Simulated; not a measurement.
## ZnNi

```yaml
crystal:
  lattice:
    - [2.90830, 0.00000, 0.00000]
    - [0.00000, 2.90830, 0.00000]
    - [0.00000, 0.00000, 2.90830]
  atoms:
    - { symbol: Zn, position: [0.50000, 0.50000, 0.50000] }
    - { symbol: Ni, position: [0.00000, 0.00000, 0.00000] }
```

Atoms are numbered in the order listed.

Conventional cell: a = 2.908 Å, b = 2.908 Å, c = 2.908 Å, α = 90.00°, β = 90.00°, γ = 90.00°. Zn (atom 1) is surrounded by 8 Ni at 2.52 Å. Ni (atom 2) has 8 Zn at 2.52 Å as nearest neighbours.

The cell comes from COD entry 1523806, which wasn't checked; take it as a given geometry. It is an old determination, and later ones may differ.

All numbers are computed: DFT, PBE, all-electron LAPW, scalar-relativistic; DFT, PBE, PAW with the program's default frozen-core files, scalar-relativistic.

For LAPW: a Γ-centred 13×13×13 k mesh, Fermi–Dirac smearing of 0.08 eV, basis error target 0.25 meV/atom, spin-polarised from start moments Ni2 1.5 μB (the moments died away, and the run ended non-magnetic). PAW takes a cutoff of 420 eV at this cell. The runs share mesh, smearing and spin set-up. Values come from LAPW unless marked.

```json
{
 "Pressure at this cell": "-2.51 GPa",
 "Band gap": "none: bands cross the Fermi level, a metal",
 "Density of states at the Fermi level (0.2 eV bin)": "1.47 states/eV per cell",
 "Löwdin charges (with 0.68 e of the cell spilling out of the atomic basis, so their sizes and signs hang on that basis)": "Zn1 0.80, Ni2 -0.12 e",
 "Bader charges (from the PAW run)": "Zn1 +0.21, Ni2 -0.21 e",
 "Volume per atom": "12.30 Å³"
}
```

Cost: of two timed runs behind this (inputs of 2 atoms), the shorter took 23 s of wall time and the longer 78 s, on one thread (processor not recorded). The program was a development build.
